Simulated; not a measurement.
# LiWN2 (R3m): reference runs

Reference runs on LiWN2: the cell as given and a disturbed copy.

Program: an electronic-structure code. These are calculated values, not measurements. Logs are shortened: lines on timing, memory, paths and dates and some standing lists are left out, and cuts for length are marked.

**1. The crystal as given**

It takes space group R3m (No. 160, trigonal). Conventional cell: a = 2.961 Å, b = 2.961 Å, c = 16.210 Å, α = 90.00°, β = 90.00°, γ = 120.00°. W (site symmetry 3m) has 6 N at 2.09 to 2.10 Å as nearest neighbours. N (site symmetry 3m) is surrounded by 3 W at 2.10 Å and 3 Li at 2.19 Å. N (site symmetry 3m) is surrounded by 3 W at 2.09 Å and 3 Li at 2.36 Å. Around Li (site symmetry 3m) lie 6 N at 2.19 to 2.36 Å.

The cell comes from a database or a generator and needn't be the stable form of this composition.

**2. Single point, PBE**

Contents of input.yaml:

```yaml
crystal:
  lattice:
    - [1.4804461043, 0.8547359568, 5.403350922]
    - [-1.4804461043, 0.8547359568, 5.403350922]
    - [0.0, -1.7094719137, 5.403350922]
  atoms:
    - { symbol: W, position: [0.003314, 0.003314, 0.003314] }
    - { symbol: "N", position: [0.411516, 0.411516, 0.411516] }
    - { symbol: "N", position: [0.596076, 0.596076, 0.596076] }
    - { symbol: Li, position: [0.829095, 0.829095, 0.829095] }
hamiltonian:
  xc: pbe
  pseudopotentials: { kind: paw }
kpoints:
  mp_grid: { grid: [10, 10, 10] }
scf:
  occupations: { method: fermi_dirac, width: 0.05 }
output:
  forces: true
  stress: true
  eigenvalues: true
  write_density: true
  write_potential: true
  elf: true
  volumetric_format: npy
```

Potentials or basis: built-in PAW.

Command:

```
$ dft run input.yaml --threads 2 --pin off --max-ram 5120MiB --backend cpu --events-out ev --progress --plain --runs-dir out
```

Log:

```text
Warning: RAYON_NUM_THREADS=2 ignored (pool sized by the plan → 2); use --threads N
basis.fft_grid_basis auto: the FFT boxes are laid along the combinations [[1, -1, 0], [0, 1, 0], [0, -1, 1]] of the cell's own vectors, 2.961, 5.667 and 2.961 Å long. The dense box has 20×40×20 points. Along the cell's own vectors, as sized, it would have 40×40×40, 4.00 times as many. Of the 6 symmetry operations that the crystal satisfies within crystal.symmetry.tolerance (time reversal apart; of a slab, those that keep its plane) the dense box along the cell's own vectors carries 6, and the one as laid loses 4 of those. basis.fft_grid_basis: typed keeps the cell's own vectors: state it where this run's energies or levels are differenced outside the engine with another run's, or held beside a run that keeps those vectors. Those combinations have planes normal to reciprocal vector 3, as the cell's own vectors have. Each planar average written beside output.write_density, output.write_potential has a row for each plane of the box: 20. The volumetric files lie along those combinations, not along the cell's own vectors: a cube or XSF file states them, and fields.json those of NumPy files.
Engine: dft, x86_64-unknown-linux-gnu
Pseudopotentials: kind: paw
Pseudopotential: W, paw, valence charge 14, recommended cutoff 420 eV (normal), W.paw
Pseudopotential: N, paw, valence charge 5, recommended cutoff 420 eV (normal), N.paw
Pseudopotential: Li, paw, valence charge 3, recommended cutoff 420 eV (normal), Li.paw
Functional definition: PBE
  parameter kappa = 0.804
  parameter beta = 0.06672455060314922
  exchange = pbe_x(kappa = kappa, mu = beta*pi^2/3)
  correlation = pbe_c(beta = beta)
Crystal: 4 atoms, lattice volume = 41.024 Å³
Basis set: ecut = 420 eV, 793 PW (Γ), FFT grids on a1−a2, a2, −a2+a3, exchange–correlation on 40×80×40 points (8 copies of the dense FFT grid, shifted against one another)
Bands: 18, of which v1, the nominal top of the filled ones, is band 14 counted from 1 (13 counted from 0)
Symmetry: 6 space group operations
Space group: R3m (ITA 160), of the structure as read, at distance tolerance 3.4e-5 Å
k-points: 116 of 1000 (time reversal used)
Non-local potential: W, projectors of the file, l = 0: 3, l = 1: 2, l = 2: 2, l = 3: 1
Non-local potential: N, projectors of the file, l = 0: 2, l = 1: 2, l = 2: 1
Non-local potential: Li, projectors of the file, l = 0: 3, l = 1: 2, l = 2: 1
PAW form: soft (Blöchl's): semilocal exchange-correlation on the pseudo side does not see the compensation charge
PAW one-centre angular grid: W, 590 points (default); XC on 64 Gauss nodes
PAW one-centre angular grid: N, 110 points (default); XC on 64 Gauss nodes
PAW one-centre angular grid: Li, 110 points (default); XC on 64 Gauss nodes
Initial density: superposition of atomic densities (neutral atoms: chi_scale 0, normalization atom), corrected by the library's trained network
Initial wavefunctions: pseudopotential atomic-orbital guess
Functional: x = pbe(κ = 0.804, μ = 0.2195149727645171), c = pbe(β = 0.06672455060314922)
SCF iter   1: F=—  HF=-11359.454971 eV  |F-HF|=—  |Δ(HF+E_count)|=         —  Δρ=8.60e-3  dr2=3.74e-2  ethr=1.77e-3  ⟨swp⟩=5.9  Hψ=10607  notcnv=0
preconditioner: auto → LDOS  [metal: Δε(μ)=0.015 eV  Ē_g=10.138 eV  σ=0.050 eV  W_gap=0.07  n_scr=10 (ndim 8)  ℏωp=23.9 eV  f_vac=0.024  D(μ)=1.66/eV (n_scr^D=16)  β→1.0]
SCF iter   2: F=—  HF=-11359.450041 eV  |F-HF|=—  |Δ(HF+E_count)|=   4.93e-3  Δρ=5.62e-3  dr2=1.32e-2  ethr=1.38e-4  ⟨swp⟩=2.0  Hψ=4292  notcnv=0
SCF iter   3: F=—  HF=-11359.445715 eV  |F-HF|=—  |Δ(HF+E_count)|=   4.33e-3  Δρ=6.89e-4  dr2=2.48e-4  ethr=4.88e-5  ⟨swp⟩=2.0  Hψ=3584  notcnv=0
SCF iter   4: F=—  HF=-11359.445715 eV  |F-HF|=—  |Δ(HF+E_count)|=   8.63e-8  Δρ=1.48e-4  dr2=7.05e-6  ethr=9.18e-7  ⟨swp⟩=2.2  Hψ=2856  notcnv=0
SCF iter   5: F=—  HF=-11359.445715 eV  |F-HF|=—  |Δ(HF+E_count)|=   4.85e-7  Δρ=2.85e-5  dr2=2.78e-7  ethr=2.61e-8  ⟨swp⟩=2.2  Hψ=3027  notcnv=0
SCF iter   6: F=-11359.445715 eV  HF=-11359.445715 eV  |F-HF|=6.77e-9  |Δ(HF+E_count)|=   1.24e-7  Δρ=5.14e-6  dr2=1.34e-8  ethr=3.70e-10  ⟨swp⟩=9.7  Hψ=14206  notcnv=0
SCF 1 converged in 6 iterations: F = -11359.445715 eV  dr2 = 1.34e-8
SCF converged after 6 iterations
Free energy (F): -11359.445715 eV
Harris-Foulkes:  -11359.445715 eV  (|F-HF|=6.77e-9)
Internal energy: -11359.431876 eV  (E = F + TS)
E sigma→0 (E₀):  -11359.438796 eV
Entropy (-TS):   -0.013839 eV (-3.460 meV/atom)
Fermi energy:    12.898739 eV
--- Per-component energies (eV) ---
  E_band       = -245.941436
  E_kinetic    = 731.581380
  E_local      = -1714.350224  (includes V_loc(G=0)·N_el)
  E_nonlocal   = 56.805130
  E_hartree    = 630.058363
  E_xc         = -398.190427
  E_vxc        = -405.755139  (∫ρ·V_xc dr)
  E_paw        = -8836.709317  (= ΣΔE_a)
  E_vpaw       = -174.336112  (= ΣTr[D̂ρ^β])
  E_aug_tail   = 0.000171  (compensation charges beyond the density's cutoff)
  E_ewald      = -1828.626951
  E_smearing   = -0.013839  (= −TS)
  E_closure    = -0.000000  (closes the sum)
  Σ components = -11359.445715   (vs F -11359.445715, Δ=0.00e0)
--- Forces (eV/Å), atoms counted from 1 ---
  atom   1  W      0.00000000     0.00000000    -0.01787279
  atom   2  N     -0.00000000     0.00000000    -0.15077182
  atom   3  N      0.00000000    -0.00000000     0.17330307
  atom   4  Li    -0.00000000     0.00000000    -0.00469274
  max |Σ_I F_I| component: 3.43e-5 eV/Å
--- Stress (GPa, compression-positive) ---
       -2.126089       0.000000      -0.000000
        0.000000      -2.126089      -0.000000
       -0.000000      -0.000000      -2.050451
  P = ⅓ Tr σ = -2.1009 GPa (-21.009 kbar)
--- Band table (eV; the first three rows and the last of 116) ---
  k-point 0: bands = ["-62.4398", "-32.6879", "-26.6270", "-26.4437", "-26.4437", "-3.9485", "-1.3068", "5.2772", "7.4214", "7.4214", "10.8071", "11.7134", "11.7134", "12.6431", "12.6431", "13.6718", "17.9743", "18.5698"]
  k-point 1: bands = ["-62.4354", "-32.6861", "-26.6141", "-26.5149", "-26.4593", "-3.7360", "-1.3852", "5.5044", "7.1640", "7.5774", "10.5847", "11.0726", "11.1640", "12.9013", "13.3312", "13.8532", "18.0236", "18.5225"]
  k-point 2: bands = ["-62.4236", "-32.6813", "-26.6982", "-26.5797", "-26.5001", "-3.1719", "-1.5798", "6.1027", "6.8314", "7.9090", "8.8714", "10.4233", "11.5063", "12.7273", "14.1695", "14.3134", "17.7277", "18.6195"]
  k-point 115: bands = ["-62.4398", "-32.6883", "-26.6261", "-26.4437", "-26.4437", "-3.8457", "-1.5511", "6.0355", "7.3894", "7.3894", "9.2498", "11.8476", "11.8476", "12.6438", "12.6438", "14.7676", "18.3542", "18.3542"]
```

Run time: 4.9 s. Hardware: 2 threads of Intel Xeon at 2.70GHz, shared host; peak memory 0.43 GiB.

What came out:

| Property | Result |
| --- | --- |
| Free energy | -11359.4457 eV |
| Pressure | -2.1 GPa |
| Largest force | 0.173 eV/Å |
| Band gap on the k mesh | none (metal or under the smearing width) |

Forces on the atoms (eV/Å):
```
W    0.000  0.000 -0.018
N    0.000  0.000 -0.151
N    0.000  0.000  0.173
Li   0.000  0.000 -0.005
```

Stress tensor (GPa, compression positive):
```
-2.13  0.00  0.00
 0.00 -2.13  0.00
 0.00  0.00 -2.05
```

Levels at points of the mesh, in eV from the Fermi level:
```
              k point  band 10  band 11  band 12  band 13  band 14  band 15  band 16  band 17  band 18
   (0.00, 0.00, 0.00)    -5.48    -2.09    -1.19    -1.19    -0.26    -0.26     0.77     5.08     5.67
  (0.00, 0.00, -0.50)    -4.90    -4.70    -3.34    -1.99    -0.65     2.38     2.99     5.83     6.06
 (0.00, -0.50, -0.50)    -4.98    -4.73    -2.20    -2.15    -1.26     2.38     3.00     5.75     6.50
(-0.50, -0.50, -0.50)    -5.51    -3.65    -1.05    -1.05    -0.25    -0.25     1.87     5.46     5.46
```

Caveat: the pressure holds a Pulay correction of +0.5 GPa for the finite cutoff. The run has no spin-orbit coupling, so splittings on W are missing.

**3. Single point, PBE (atoms moved at random, drawn with an rms of 0.05 Å)**

Contents of input.yaml:

```yaml
crystal:
  lattice:
    - [1.4804461043, 0.8547359568, 5.403350922]
    - [-1.4804461043, 0.8547359568, 5.403350922]
    - [0.0, -1.7094719137, 5.403350922]
  atoms:
    - { symbol: W, position: [0.006121, 0.004541, 0.007757] }
    - { symbol: "N", position: [0.42289, 0.391819, 0.417467] }
    - { symbol: "N", position: [0.596084, 0.588524, 0.596211] }
    - { symbol: Li, position: [0.820455, 0.829116, 0.835142] }
hamiltonian:
  xc: pbe
  pseudopotentials: { kind: paw }
kpoints:
  mp_grid: { grid: [10, 10, 10] }
scf:
  occupations: { method: fermi_dirac, width: 0.05 }
output:
  forces: true
  stress: true
  eigenvalues: true
```

Potentials or basis: built-in PAW.

Command:

```
$ dft run input.yaml --threads 2 --pin off --max-ram 5120MiB --backend cpu --events-out ev --progress --plain --runs-dir out
```

It took 12 s on 2 threads of Intel Xeon at 2.70GHz, shared host; peak memory 0.66 GiB.

The run converged. Its results:

```
Free energy            : -11359.3505 eV
Pressure               : -3.0 GPa
Largest force          : 2.280 eV/Å
Band gap on the k mesh : none (metal or under the smearing width)
```

Forces in eV/Å, atoms in the order of the input:
```
W    0.080  0.012 -2.278
N   -0.226  0.026  0.573
N    0.101 -0.037  1.393
Li   0.045 -0.002  0.312
```

Stress tensor (GPa, compression positive):
```
-2.60  1.34 -1.28
 1.34 -2.01  0.32
-1.28  0.32 -4.48
```

Levels at points of the mesh, in eV from the Fermi level:
```
              k point  band 12  band 13  band 14  band 15  band 16  band 17
   (0.00, 0.00, 0.00)    -1.10    -1.07    -0.25    -0.10     0.77     5.03
  (0.00, 0.00, -0.50)    -3.27    -1.86    -0.66     2.42     3.03     5.86
  (0.00, -0.50, 0.00)    -3.24    -1.83    -0.54     2.43     3.05     6.01
 (0.00, -0.50, -0.50)    -2.13    -2.08    -1.29     2.42     3.00     5.87
  (-0.50, 0.00, 0.00)    -3.26    -1.87    -0.71     2.42     3.02     5.84
 (-0.50, 0.00, -0.50)    -2.09    -2.04    -1.14     2.43     3.03     5.95
 (-0.50, -0.50, 0.00)    -2.13    -2.06    -1.26     2.42     3.01     5.88
(-0.50, -0.50, -0.50)    -0.97    -0.94    -0.25    -0.10     1.85     5.17
```

Caveat: the pressure holds a Pulay correction of +0.5 GPa for the finite cutoff. Spin-orbit coupling is left out, which matters for the levels of W.
